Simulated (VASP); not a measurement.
Set up this calculation in VASP 6.6.1, as the native input.

| Item | Value |
| --- | --- |
| Task | band structure |
| Functional | LDA |
| Potentials or basis | VASP PAW LDA potentials, release 64 (Ca_sv, O, H) |
| Cutoff | 520 eV |
| k mesh | 10 × 10 × 6 |
| Occupations | gaussian, width 0.02 eV |
| Spin | no spin polarisation |
| Ladder | free |
| Further INCAR settings | ALGO = Normal; EDIFF = 1e-06; NBANDS = 20 |

The structure of CaH2O2 (Portlandite) lies in POSCAR:

```
CaH2O2
1.0
    3.5890000000      0.0000000000      0.0000000000
   -1.7945000000      3.1081651742      0.0000000000
    0.0000000000      0.0000000000      4.9110000000
Ca O H
1 2 2
Direct
    0.0000000000      0.0000000000      0.0000000000
    0.6666666667      0.3333333333      0.2341000000
    0.3333333333      0.6666666667      0.7659000000
    0.6666666667      0.3333333333      0.4285000000
    0.3333333333      0.6666666667      0.5715000000
```

These files were run (other wordings do the same):

INCAR

```
SYSTEM = CaH2O2
PREC = Accurate
ENCUT = 520
EDIFF = 1E-6
ISMEAR = 0
SIGMA = 0.02
LREAL = .False.
LASPH = .True.
NELM = 80
ALGO = Normal
ISIF = 2
LWAVE = .False.
LCHARG = .False.
NBANDS = 20
KPAR = 2
```

KPOINTS

```
Automatic mesh
0
Gamma
  10 10 6
  0 0 0
```

KPOINTS_OPT

```
path GMKGALHA,LM,KH
20
line-mode
reciprocal
 0.0000000000  0.0000000000  0.0000000000  G
 0.5000000000  0.0000000000  0.0000000000  M

 0.5000000000  0.0000000000  0.0000000000  M
 0.3333333333  0.3333333333  0.0000000000  K

 0.3333333333  0.3333333333  0.0000000000  K
 0.0000000000  0.0000000000  0.0000000000  G

 0.0000000000  0.0000000000  0.0000000000  G
 0.0000000000  0.0000000000  0.5000000000  A

 0.0000000000  0.0000000000  0.5000000000  A
 0.5000000000  0.0000000000  0.5000000000  L

 0.5000000000  0.0000000000  0.5000000000  L
 0.3333333333  0.3333333333  0.5000000000  H

 0.3333333333  0.3333333333  0.5000000000  H
 0.0000000000  0.0000000000  0.5000000000  A

 0.5000000000  0.0000000000  0.5000000000  L
 0.5000000000  0.0000000000  0.0000000000  M

 0.3333333333  0.3333333333  0.0000000000  K
 0.3333333333  0.3333333333  0.5000000000  H
```

Potentials or basis: VASP PAW LDA potentials, release 64 (Ca_sv, O, H).

The run is started by

```bash
$ cat potpaw_LDA.64/Ca_sv/POTCAR potpaw_LDA.64/O/POTCAR potpaw_LDA.64/H/POTCAR > POTCAR
$ mpirun -np 2 vasp_std > vasp.out
```

It gave:

```json
{"Pressure": "-2.0 GPa", "Largest force": "1.468 eV/Å", "Band gap on the k mesh": "3.93 eV, direct", "Band gap along the path": "3.93 eV, direct"}
```

Caveat: forces of over 1 eV/Å show positions far from the minimum, so gaps and moduli don't describe the material at rest.

Run time: 70 s on 2 MPI ranks on Intel(R) Xeon(R) Platinum 8259CL CPU @ 2.50GHz (Skylake/Cascade Lake), on a shared host, peak memory 0.24 GiB a rank.
